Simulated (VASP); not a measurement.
Write the native input for VASP 6.6.1 that does the following.

```
Task                   : single point
Functional             : PBE
Potentials or basis    : VASP PAW PBE potentials, release 64 (Y_sv, S)
Cutoff                 : 520 eV
k mesh                 : 16 × 16 × 16
Occupations            : gaussian, width 0.15 eV
Spin                   : no spin polarisation
Dipole correction      : no
Further INCAR settings : ALGO = Normal; EDIFF = 1e-06; NBANDS = 16
```

The structure of YS lies in POSCAR:

```
YS
1.0
    0.0000000000      2.7436500000      2.7436500000
    2.7436500000      0.0000000000      2.7436500000
    2.7436500000      2.7436500000      0.0000000000
Y S
1 1
Direct
    0.5000000000      0.5000000000      0.5000000000
    0.0000000000      0.0000000000      0.0000000000
```

One way to write it, as run:

INCAR

```
SYSTEM = YS
ALGO = Normal
EDIFF = 1E-6
ENCUT = 520
GGA = PE
ISIF = 2
ISMEAR = 0
LASPH = .TRUE.
LCHARG = .TRUE.
LELF = .TRUE.
LREAL = .FALSE.
LVHAR = .TRUE.
LWAVE = .FALSE.
NBANDS = 16
NELM = 100
PREC = Accurate
SIGMA = 0.15
```

KPOINTS

```
k-points
0
G
  16 16 16
  0 0 0
```

Potentials or basis: VASP PAW PBE potentials, release 64 (Y_sv, S).

Launch:

```sh
$ cat potpaw_PBE.64/Y_sv/POTCAR potpaw_PBE.64/S/POTCAR > POTCAR
$ mpirun -np 1 vasp_std > vasp.out
```

It gave:

```yaml
Pressure: 2.2 GPa
Band_gap_on_the_k_mesh: none (metal or under the smearing width)
```

It took 2.1 min on 1 thread of Intel(R) Xeon(R) Platinum 8375C CPU @ 2.90GHz (Ice Lake), with other jobs on the host, peak memory 0.26 GiB.
